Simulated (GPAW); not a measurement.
# Ni (Fm-3m) in GPAW: notebook

Aim: see how the results for Ni move with the level of theory and the settings. Levels: PBEsol+D3, PBEsol+D3(BJ), PBEsol+D3(BJ)+ATM. Tasks: relaxation of cell and atoms.

All numbers are computed with GPAW 26.7.0; they aren't measurements. Logs are shortened: lines on timing, memory, paths and dates and some standing lists are left out, and cuts for length are marked. The log counts tension as positive stress, the text compression.

## 1. The crystal as given

It takes space group Fm-3m (No. 225, cubic). Conventional cell: a = 3.475 Å, b = 3.475 Å, c = 3.475 Å, α = 90.00°, β = 90.00°, γ = 90.00°. Around Ni (site symmetry m-3m) lie 12 Ni at 2.46 Å.

## 2. Relaxation of cell and atoms, PBEsol+D3, collinear spin, ferromagnetic start

The input, run.py:

```python
from ase import Atoms
from ase.calculators.mixing import SumCalculator
from ase.filters import FrechetCellFilter
from ase.io import write
from ase.optimize import BFGS
from dftd3.ase import DFTD3
from gpaw import GPAW, PW, setup_paths

setup_paths.insert(0, '.')

atoms = Atoms(['Ni'],
              cell=[[0.0, 1.737572933, 1.737572933],
                    [1.737572933, 0.0, 1.737572933],
                    [1.737572933, 1.737572933, 0.0]],
              scaled_positions=[[0.0, 0.0, 0.0]],
              pbc=True)
atoms.set_initial_magnetic_moments([1.0])

calc = GPAW(mode=PW(600),
            xc='PBEsol',
            kpts={'size': (13, 13, 13), 'gamma': True},
            occupations={'name': 'fermi-dirac', 'width': 0.05},
            nbands=17,
            convergence={'density': 1e-05, 'forces': 0.0001},
            maxiter=150,
            txt='gpaw.txt')
atoms.calc = SumCalculator([calc, DFTD3(method='pbesol', damping='d3zero')])
opt = BFGS(FrechetCellFilter(atoms), trajectory='relax.traj', logfile='-')
done = opt.run(fmax=0.02, steps=60)
calc.write('gs.gpw')
write('result.traj', atoms)
print('Converged:', done)
print('Cell:', atoms.cell.cellpar().round(4))
print('Volume:', round(atoms.get_volume(), 4))
print(atoms.get_scaled_positions().round(5))
```

Potentials or basis: PAW data sets generated in the run's folder for this functional, pw.

Command:

```console
$ gpaw-setup -f PBEsol Ni
$ OMP_NUM_THREADS=1 python run.py
```

gpaw.txt:

```text
__  _  _
 | _ |_)|_||  |
 |__||  | ||/\| - 26.7.0

Input parameters:
  mode=PW(ecut=600.0),
  convergence={'density': 1e-05, 'forces': 0.0001},
  kpts=MonkhorstPack(size=(13, 13, 13), gamma=True),
  maxiter=150,
  nbands=17,
  occupations=Occupations(name='fermi-dirac', width=0.05),
  xc=XC(name='PBEsol')

Diagonalizing LCAO Hamiltonian
Converting LCAO to pw mode

       Ni

Atoms  # Å, Bohr magnetons
|   | symbol |        x |        y |        z |    initial magnetic moments |
|---|--------|----------|----------|----------|-----------------------------|
| 0 |     Ni | 0.000000 | 0.000000 | 0.000000 | ( 0.0000,  0.0000,  1.0000) |

Unit cell  # Å
| periodic |        x |        y |        z |  lengths |    angles |
|----------|----------|----------|----------|----------|-----------|
|      yes | 0.000000 | 1.737573 | 1.737573 | 2.457299 | 60.000000 |
|      yes | 1.737573 | 0.000000 | 1.737573 | 2.457299 | 60.000000 |
|      yes | 1.737573 | 1.737573 | 0.000000 | 2.457299 | 60.000000 |

Number of symmetries: 48
Symmetry operations  # r_c * U_cc + t_c -> r_c
|    | kind |            matrix            |
|----|------|------------------------------|
|  0 |  σ   |  1, 0, 0,  1, 0,-1,  1,-1, 0 |
|  1 |  C2  |  1, 0, 0,  1,-1, 0,  1, 0,-1 |
|  2 |  E   |  1, 0, 0,  0, 1, 0,  0, 0, 1 |
|  3 |  σ   |  1, 0, 0,  0, 0, 1,  0, 1, 0 |
|  4 |  C4  |  1, 0,-1,  1, 0, 0,  1,-1, 0 |
|  5 |  S6  |  1, 0,-1,  1,-1, 0,  1, 0, 0 |
|  6 |  σ   |  1, 0,-1,  0, 1,-1,  0, 0,-1 |
|  7 |  C3  |  1, 0,-1,  0, 0,-1,  0, 1,-1 |
|  8 |  S6  |  1,-1, 0,  1, 0, 0,  1, 0,-1 |
|  9 |  C4  |  1,-1, 0,  1, 0,-1,  1, 0, 0 |
| 10 |  C3  |  1,-1, 0,  0,-1, 1,  0,-1, 0 |
| 11 |  σ   |  1,-1, 0,  0,-1, 0,  0,-1, 1 |
| 12 |  σ   |  0, 1, 0,  1, 0, 0,  0, 0, 1 |
| 13 |  C4  |  0, 1, 0,  0, 1,-1, -1, 1, 0 |
| 14 |  C3  |  0, 1, 0,  0, 0, 1,  1, 0, 0 |
| 15 |  S6  |  0, 1, 0, -1, 1, 0,  0, 1,-1 |
| 16 |  C2  |  0, 1,-1,  1, 0,-1,  0, 0,-1 |
| 17 |  σ   |  0, 1,-1,  0, 1, 0, -1, 1, 0 |
| 18 |  S4  |  0, 1,-1,  0, 0,-1,  1, 0,-1 |
| 19 |  C4  |  0, 1,-1, -1, 1, 0,  0, 1, 0 |
| 20 |  C3  |  0, 0, 1,  1, 0, 0,  0, 1, 0 |
| 21 |  σ   |  0, 0, 1,  0, 1, 0,  1, 0, 0 |
[... 136 lines left out ...]
SCF iterations
|iter     | |      energy | eigst |  dens |force |  magmom |
|---------|-|-------------|-------|-------|------|---------|
|iter:   1| |   -7.817900 | -0.01 |       |      |  +1.0008|
|iter:   2| |   -7.829434 | -2.97 | -1.49 |      |  +0.9844|
|iter:   3| |   -7.943653 | -2.56 | -1.51 |      |  +0.7370|
|iter:   4| |   -7.952641 | -2.94 | -1.91 |      |  +0.5908|
|iter:   5| |   -7.950301 | -3.87 | -2.07 |      |  +0.6355|
|iter:   6| |   -7.950312c| -6.79 | -3.36 |      |  +0.6340|
|iter:   7| |   -7.950325c| -7.04 | -3.62 |      |  +0.6324|
|iter:   8| |   -7.950326c| -7.83c| -4.40 |      |  +0.6323|
|iter:   9| |   -7.950328c| -8.13c| -4.67 |      |  +0.6323|
|iter:  10| |   -7.950328c| -8.41c| -5.00 |      |  +0.6323|
|iter:  11| |   -7.950328c| -8.08c| -5.25c|      |  +0.6323|
|iter:  12| |   -7.950328c| -9.97c| -6.42c|-24.88c|  +0.6323|

Converged in 12 steps
Energy contributions relative to reference atoms: (reference = -41332.588830)

Energy contributions:
  Kinetic:           5.501895
  Coulomb:          -3.568975
  Zero:              0.072188
  External:          0.000000
  Xc:               -9.949231
  Entropy:          -0.012409
  Spinorbit:         0.000000
  ----------------------------
  Free energy:      -7.956533
  Extrapolated:     -7.950328

dipole moment: (-7.149331, -7.149331, -7.149331)  # |e|*Ang

Total magnetic moment: (0.000000, 0.000000, 0.632268)
[... 28 lines left out ...]
No gap
No difference between direct/indirect transitions

Stress tensor  # eV/Ang^3
|         x |         y |         z |
|-----------|-----------|-----------|
| -0.003949 | -0.000000 |  0.000000 |
| -0.000000 | -0.003949 | -0.000000 |
|  0.000000 | -0.000000 | -0.003949 |

Forces  # eV/Ang
|       x |        y |        z |
|---------|----------|----------|
| 0.00000 | -0.00000 | -0.00000 |  # Ni   0

Interpolating wave functions to new cell

       Ni

Atoms  # Å, Bohr magnetons
|   | symbol |        x |         y |         z |    initial magnetic moments |
|---|--------|----------|-----------|-----------|-----------------------------|
| 0 |     Ni | 0.000000 | -0.000000 | -0.000000 | ( 0.0000,  0.0000,  0.6644) |

Unit cell  # Å
| periodic |         x |        y |         z |  lengths |    angles |
|----------|-----------|----------|-----------|----------|-----------|
|      yes | -0.000000 | 1.728222 |  1.728222 | 2.444075 | 60.000000 |
|      yes |  1.728222 | 0.000000 |  1.728222 | 2.444075 | 60.000000 |
|      yes |  1.728222 | 1.728222 | -0.000000 | 2.444075 | 60.000000 |

Number of symmetries: 48
Symmetry operations  # r_c * U_cc + t_c -> r_c
|    | kind |            matrix            |
|----|------|------------------------------|
|  0 |  σ   |  1, 0, 0,  1, 0,-1,  1,-1, 0 |
|  1 |  C2  |  1, 0, 0,  1,-1, 0,  1, 0,-1 |
|  2 |  E   |  1, 0, 0,  0, 1, 0,  0, 0, 1 |
|  3 |  σ   |  1, 0, 0,  0, 0, 1,  0, 1, 0 |
|  4 |  C4  |  1, 0,-1,  1, 0, 0,  1,-1, 0 |
|  5 |  S6  |  1, 0,-1,  1,-1, 0,  1, 0, 0 |
|  6 |  σ   |  1, 0,-1,  0, 1,-1,  0, 0,-1 |
|  7 |  C3  |  1, 0,-1,  0, 0,-1,  0, 1,-1 |
|  8 |  S6  |  1,-1, 0,  1, 0, 0,  1, 0,-1 |
|  9 |  C4  |  1,-1, 0,  1, 0,-1,  1, 0, 0 |
| 10 |  C3  |  1,-1, 0,  0,-1, 1,  0,-1, 0 |
| 11 |  σ   |  1,-1, 0,  0,-1, 0,  0,-1, 1 |
| 12 |  σ   |  0, 1, 0,  1, 0, 0,  0, 0, 1 |
| 13 |  C4  |  0, 1, 0,  0, 1,-1, -1, 1, 0 |
| 14 |  C3  |  0, 1, 0,  0, 0, 1,  1, 0, 0 |
| 15 |  S6  |  0, 1, 0, -1, 1, 0,  0, 1,-1 |
| 16 |  C2  |  0, 1,-1,  1, 0,-1,  0, 0,-1 |
| 17 |  σ   |  0, 1,-1,  0, 1, 0, -1, 1, 0 |
| 18 |  S4  |  0, 1,-1,  0, 0,-1,  1, 0,-1 |
| 19 |  C4  |  0, 1,-1, -1, 1, 0,  0, 1, 0 |
| 20 |  C3  |  0, 0, 1,  1, 0, 0,  0, 1, 0 |
| 21 |  σ   |  0, 0, 1,  0, 1, 0,  1, 0, 0 |
[... 136 lines left out ...]
SCF iterations
|iter     | |      energy | eigst |  dens |force |  magmom |
|---------|-|-------------|-------|-------|------|---------|
|iter:   1| |   -7.951502 | -2.24 |       |      |  +0.6323|
|iter:   2| |   -7.950028 | -5.50 | -2.20 |      |  +0.6324|
|iter:   3| |   -7.947650c| -4.86 | -2.29 |      |  +0.6328|
|iter:   4| |   -7.947645c| -5.98 | -2.96 |      |  +0.6323|
|iter:   5| |   -7.947670c| -5.48 | -3.11 |      |  +0.6314|
|iter:   6| |   -7.947670c| -7.83c| -3.83 |      |  +0.6312|
|iter:   7| |   -7.947671c| -7.62c| -3.94 |      |  +0.6308|
|iter:   8| |   -7.947671c| -7.72c| -4.56 |      |  +0.6308|
|iter:   9| |   -7.947670c| -9.30c| -4.79 |      |  +0.6308|
|iter:  10| |   -7.947670c|-10.09c| -5.96c|      |  +0.6308|
|iter:  11| |   -7.947670c|-10.70c| -6.42c|-25.87c|  +0.6308|

Converged in 11 steps
Energy contributions relative to reference atoms: (reference = -41332.588830)

Energy contributions:
  Kinetic:           6.258505
  Coulomb:          -4.145840
  Zero:              0.068876
  External:          0.000000
  Xc:              -10.123151
  Entropy:          -0.012120
  Spinorbit:         0.000000
  ----------------------------
  Free energy:      -7.953730
  Extrapolated:     -7.947670

dipole moment: (-7.114512, -7.114512, -7.114512)  # |e|*Ang

Total magnetic moment: (0.000000, 0.000000, 0.630847)
[... 28 lines left out ...]
No gap
No difference between direct/indirect transitions

Stress tensor  # eV/Ang^3
|         x |         y |         z |
|-----------|-----------|-----------|
| -0.028951 |  0.000000 | -0.000000 |
|  0.000000 | -0.028951 | -0.000000 |
| -0.000000 | -0.000000 | -0.028951 |

Forces  # eV/Ang
|       x |       y |       z |
|---------|---------|---------|
| 0.00000 | 0.00000 | 0.00000 |  # Ni   0

Interpolating wave functions to new cell

       Ni

Atoms  # Å, Bohr magnetons
|   | symbol |        x |        y |        z |    initial magnetic moments |
|---|--------|----------|----------|----------|-----------------------------|
| 0 |     Ni | 0.000000 | 0.000000 | 0.000000 | ( 0.0000,  0.0000,  0.6618) |

Unit cell  # Å
| periodic |        x |        y |         z |  lengths |    angles |
|----------|----------|----------|-----------|----------|-----------|
|      yes | 0.000000 | 1.723300 |  1.723300 | 2.437114 | 60.000000 |
|      yes | 1.723300 | 0.000000 |  1.723300 | 2.437114 | 60.000000 |
|      yes | 1.723300 | 1.723300 | -0.000000 | 2.437114 | 60.000000 |

Number of symmetries: 48
Symmetry operations  # r_c * U_cc + t_c -> r_c
|    | kind |            matrix            |
|----|------|------------------------------|
|  0 |  σ   |  1, 0, 0,  1, 0,-1,  1,-1, 0 |
|  1 |  C2  |  1, 0, 0,  1,-1, 0,  1, 0,-1 |
|  2 |  E   |  1, 0, 0,  0, 1, 0,  0, 0, 1 |
|  3 |  σ   |  1, 0, 0,  0, 0, 1,  0, 1, 0 |
|  4 |  C4  |  1, 0,-1,  1, 0, 0,  1,-1, 0 |
|  5 |  S6  |  1, 0,-1,  1,-1, 0,  1, 0, 0 |
|  6 |  σ   |  1, 0,-1,  0, 1,-1,  0, 0,-1 |
|  7 |  C3  |  1, 0,-1,  0, 0,-1,  0, 1,-1 |
|  8 |  S6  |  1,-1, 0,  1, 0, 0,  1, 0,-1 |
|  9 |  C4  |  1,-1, 0,  1, 0,-1,  1, 0, 0 |
| 10 |  C3  |  1,-1, 0,  0,-1, 1,  0,-1, 0 |
| 11 |  σ   |  1,-1, 0,  0,-1, 0,  0,-1, 1 |
| 12 |  σ   |  0, 1, 0,  1, 0, 0,  0, 0, 1 |
| 13 |  C4  |  0, 1, 0,  0, 1,-1, -1, 1, 0 |
| 14 |  C3  |  0, 1, 0,  0, 0, 1,  1, 0, 0 |
| 15 |  S6  |  0, 1, 0, -1, 1, 0,  0, 1,-1 |
| 16 |  C2  |  0, 1,-1,  1, 0,-1,  0, 0,-1 |
| 17 |  σ   |  0, 1,-1,  0, 1, 0, -1, 1, 0 |
| 18 |  S4  |  0, 1,-1,  0, 0,-1,  1, 0,-1 |
| 19 |  C4  |  0, 1,-1, -1, 1, 0,  0, 1, 0 |
| 20 |  C3  |  0, 0, 1,  1, 0, 0,  0, 1, 0 |
| 21 |  σ   |  0, 0, 1,  0, 1, 0,  1, 0, 0 |
[... 128 lines left out ...]
convergence criteria:
- Maximum integral of absolute [dens]ity change: 1e-05 electrons / valence electron
- Maximum change in the atomic [forces] across last 2 cycles: 0.0001 eV/Ang OR
Maximum error relative to the maximum force is below inf
- Maximum [total energy] change in last 3 cyles: 0.0005 eV / valence electron
- Maximum integral of absolute [eigenst]ate change: 4e-08 eV^2 / valence electron
maximum number of iterations: 150

SCF iterations
|iter     | |      energy | eigst |  dens |force |  magmom |
|---------|-|-------------|-------|-------|------|---------|
|iter:   1| |   -7.945623 | -2.78 |       |      |  +0.6308|
|iter:   2| |   -7.945216 | -6.07 | -2.48 |      |  +0.6309|
|iter:   3| |   -7.944549c| -5.43 | -2.57 |      |  +0.6311|
|iter:   4| |   -7.944548c| -6.54 | -3.23 |      |  +0.6309|
|iter:   5| |   -7.944555c| -6.04 | -3.39 |      |  +0.6304|
|iter:   6| |   -7.944555c| -8.39c| -4.11 |      |  +0.6302|
|iter:   7| |   -7.944555c| -8.18c| -4.22 |      |  +0.6301|
|iter:   8| |   -7.944555c| -8.27c| -4.84 |      |  +0.6301|
|iter:   9| |   -7.944555c| -7.80c| -5.07c|      |  +0.6301|
|iter:  10| |   -7.944555c|-10.08c| -6.23c|-25.19c|  +0.6301|

Converged in 10 steps
Energy contributions relative to reference atoms: (reference = -41332.588830)

Energy contributions:
  Kinetic:           6.677175
  Coulomb:          -4.465392
  Zero:              0.067054
  External:          0.000000
  Xc:              -10.217408
  Entropy:          -0.011968
  Spinorbit:         0.000000
  ----------------------------
  Free energy:      -7.950539
  Extrapolated:     -7.944555

dipole moment: (-7.096133, -7.096133, -7.096133)  # |e|*Ang

Total magnetic moment: (0.000000, 0.000000, 0.630079)
[... 28 lines left out ...]
No gap
No difference between direct/indirect transitions

Stress tensor  # eV/Ang^3
|         x |         y |         z |
|-----------|-----------|-----------|
| -0.042969 | -0.000000 | -0.000000 |
| -0.000000 | -0.042969 | -0.000000 |
| -0.000000 | -0.000000 | -0.042969 |

Forces  # eV/Ang
|       x |       y |        z |
|---------|---------|----------|
| 0.00000 | 0.00000 | -0.00000 |  # Ni   0

# Writing to gs.gpw (mode='')
```

It took 33 s on 1 thread of AMD EPYC 9R45 (Zen 5), shared host; peak memory 0.18 GiB.

Results:

| Item | Value |
| --- | --- |
| Free energy | -8.2890 eV |
| Relaxed volume | 10.24 Å³/atom |
| Relaxed cell | a = 2.437 Å, b = 2.437 Å, c = 2.437 Å, α = 60.00°, β = 60.00°, γ = 60.00° |
| Space group after relaxing (to 0.05 Å) | Fm-3m (No. 225) |
| Energy gained by relaxing | 4.8 meV/atom |
| Ionic steps | 3 |
| Pressure after relaxing | 0.1 GPa |
| Band gap on the k mesh | none (metal or under the smearing width) |
| Net moment | 0.63 μB per cell |
| Site moments | Ni +0.66 μB |
| Dispersion energy per atom | -0.338 eV |

The path:
```
step  energy change (eV)  largest force (eV/Å)  pressure (GPa)  volume (Å³)
   1              0.0000                0.0000           -5.77        10.49
   2             -0.0042                0.0000           -2.03        10.32
   3             -0.0048                0.0000            0.08        10.24
```

Final structure:
```
Ni
1.0
     0.00000    1.72330    1.72330
     1.72330    0.00000    1.72330
     1.72330    1.72330    0.00000
Ni
1
Direct
  0.00000 0.00000 0.00000
```

Caveat: each step starts from the last one's moments, so a moment once lost doesn't come back; the stock nickel data set gives pressures a few GPa off other programs; the real-space grid changes only in steps as the cell moves; pairwise dispersion overbinds metals, which lowers pressure and volume.

## 3. Relaxation of cell and atoms, PBEsol+D3(BJ), collinear spin, ferromagnetic start

Edit run.py of step 2 so:

```diff
@@ -26,3 +26,3 @@
             txt='gpaw.txt')
-atoms.calc = SumCalculator([calc, DFTD3(method='pbesol', damping='d3zero')])
+atoms.calc = SumCalculator([calc, DFTD3(method='pbesol', damping='d3bj')])
 opt = BFGS(FrechetCellFilter(atoms), trajectory='relax.traj', logfile='-')
```

Potentials or basis: PAW data sets generated in the run's folder for this functional, pw.

Command:

```console
$ gpaw-setup -f PBEsol Ni
$ OMP_NUM_THREADS=1 python run.py
```

Run time: 33 s. Hardware: 1 thread of AMD EPYC 9R45 (Zen 5), shared host; peak memory 0.18 GiB.

Results (log left out):

```
Free energy                            : -8.3938 eV
Relaxed volume                         : 10.23 Å³/atom
Relaxed cell                           : a = 2.437 Å, b = 2.437 Å, c = 2.437 Å, α = 60.00°, β = 60.00°, γ = 60.00°
Space group after relaxing (to 0.05 Å) : Fm-3m (No. 225)
Energy gained by relaxing              : 5.1 meV/atom
Ionic steps                            : 3
Pressure after relaxing                : 0.1 GPa
Band gap on the k mesh                 : none (metal or under the smearing width)
Net moment                             : 0.63 μB per cell
Site moments                           : Ni +0.66 μB
Dispersion energy per atom             : -0.444 eV
```

Step by step:
| step | energy change (eV) | largest force (eV/Å) | pressure (GPa) | volume (Å³) |
| --- | --- | --- | --- | --- |
| 1 | 0.0000 | 0.0000 | -5.97 | 10.49 |
| 2 | -0.0045 | 0.0000 | -2.06 | 10.32 |
| 3 | -0.0051 | 0.0000 | 0.08 | 10.23 |

Final structure:
```yaml
crystal:
  lattice:
    - [0.00000, 1.72294, 1.72294]
    - [1.72294, 0.00000, 1.72294]
    - [1.72294, 1.72294, 0.00000]
  atoms:
    - { symbol: Ni, position: [0.00000, 0.00000, 0.00000] }
```

Levels at points of the mesh, in eV from the Fermi level:
Spin up:
| k point | band 4 | band 5 | band 6 | band 7 | band 8 | band 9 | band 10 | band 11 | band 12 | band 13 |
| --- | --- | --- | --- | --- | --- | --- | --- | --- | --- | --- |
| (0.00, 0.00, 0.00) | -9.69 | -2.66 | -2.66 | -2.66 | -1.36 | -1.36 | 24.14 | 28.23 | 28.23 | 28.23 |
Spin down:
```tsv
k point	band 5	band 6	band 7	band 8	band 9	band 10	band 11	band 12
(0.00, 0.00, 0.00)	-1.93	-1.93	-1.93	-0.73	-0.73	24.02	28.23	28.23
```

Caveat: each step starts from the last one's moments, so a moment once lost doesn't come back; the stock nickel data set gives pressures a few GPa off other programs; the real-space grid changes only in steps as the cell moves; pairwise dispersion overbinds metals, which lowers pressure and volume.

## 4. Relaxation of cell and atoms, PBEsol+D3(BJ)+ATM, collinear spin, ferromagnetic start

Edit run.py of step 3 so:

```diff
@@ -26,3 +26,3 @@
             txt='gpaw.txt')
-atoms.calc = SumCalculator([calc, DFTD3(method='pbesol', damping='d3bj')])
+atoms.calc = SumCalculator([calc, DFTD3(damping='d3bj', params_tweaks=dict(method='pbesol', atm=True))])
 opt = BFGS(FrechetCellFilter(atoms), trajectory='relax.traj', logfile='-')
```

Command:

```console
$ gpaw-setup -f PBEsol Ni
$ OMP_NUM_THREADS=1 python run.py
```

It took 35 s on 1 thread of AMD EPYC 9R45 (Zen 5), shared host; peak memory 0.18 GiB.

It converged, with:

| Item | Value |
| --- | --- |
| Free energy | -8.3376 eV |
| Relaxed volume | 10.30 Å³/atom |
| Relaxed cell | a = 2.442 Å, b = 2.442 Å, c = 2.442 Å, α = 60.00°, β = 60.00°, γ = 60.00° |
| Space group after relaxing (to 0.05 Å) | Fm-3m (No. 225) |
| Energy gained by relaxing | 2.7 meV/atom |
| Ionic steps | 3 |
| Pressure after relaxing | 0.0 GPa |
| Band gap on the k mesh | none (metal or under the smearing width) |
| Net moment | 0.63 μB per cell |
| Site moments | Ni +0.66 μB |
| Dispersion energy per atom | -0.385 eV |

Step by step:
| step | energy change (eV) | largest force (eV/Å) | pressure (GPa) | volume (Å³) |
| --- | --- | --- | --- | --- |
| 1 | 0.0000 | 0.0000 | -4.37 | 10.49 |
| 2 | -0.0024 | 0.0000 | -1.48 | 10.36 |
| 3 | -0.0027 | 0.0000 | 0.04 | 10.30 |

Final structure:
```cif
data_structure
_symmetry_space_group_name_H-M 'P 1'
_symmetry_Int_Tables_number 1
_cell_length_a 2.4423
_cell_length_b 2.4423
_cell_length_c 2.4423
_cell_angle_alpha 60.000
_cell_angle_beta 60.000
_cell_angle_gamma 60.000
_cell_volume 10.30
loop_
_atom_site_label
_atom_site_type_symbol
_atom_site_fract_x
_atom_site_fract_y
_atom_site_fract_z
_atom_site_occupancy
Ni1 Ni 0.00000 0.00000 0.00000 1
```

Levels at points of the mesh, in eV from the Fermi level:
Spin up:
```tsv
k point	band 6	band 7	band 8	band 9	band 10	band 11
(0.00, 0.00, 0.00)	-2.64	-2.64	-1.35	-1.35	24.08	28.11
```
Spin down:
```
           k point  band 6  band 7  band 8  band 9  band 10  band 11
(0.00, 0.00, 0.00)   -1.91   -1.91   -0.72   -0.72    23.95    28.11
```

Caveat: each step starts from the last one's moments, so a moment once lost doesn't come back; the stock nickel data set gives pressures a few GPa off other programs; the real-space grid changes only in steps as the cell moves; pairwise dispersion overbinds metals, which lowers pressure and volume.

## 5. Summary

```csv
level,gap on the mesh (eV),pressure (GPa),moment (μB),relaxed volume (Å³/atom)
PBEsol+D3,none,0.1,0.63,10.24
PBEsol+D3(BJ),none,0.1,0.63,10.23
PBEsol+D3(BJ)+ATM,none,0.0,0.63,10.30
```

Alike in all rows: task relaxation of cell and atoms; potentials or basis PAW data sets generated in the run's folder for this functional, pw; spin collinear, ferromagnetic start; cell relaxed; k mesh 13 × 13 × 13; cutoff (eV) 600; smearing fermi-dirac 0.05 eV.

Caveats: each step starts from the last one's moments, so a moment once lost doesn't come back; the stock nickel data set gives pressures a few GPa off other programs; the real-space grid changes only in steps as the cell moves; pairwise dispersion overbinds metals, which lowers pressure and volume.

Absolute energies hang on the potentials; compare differences alone.
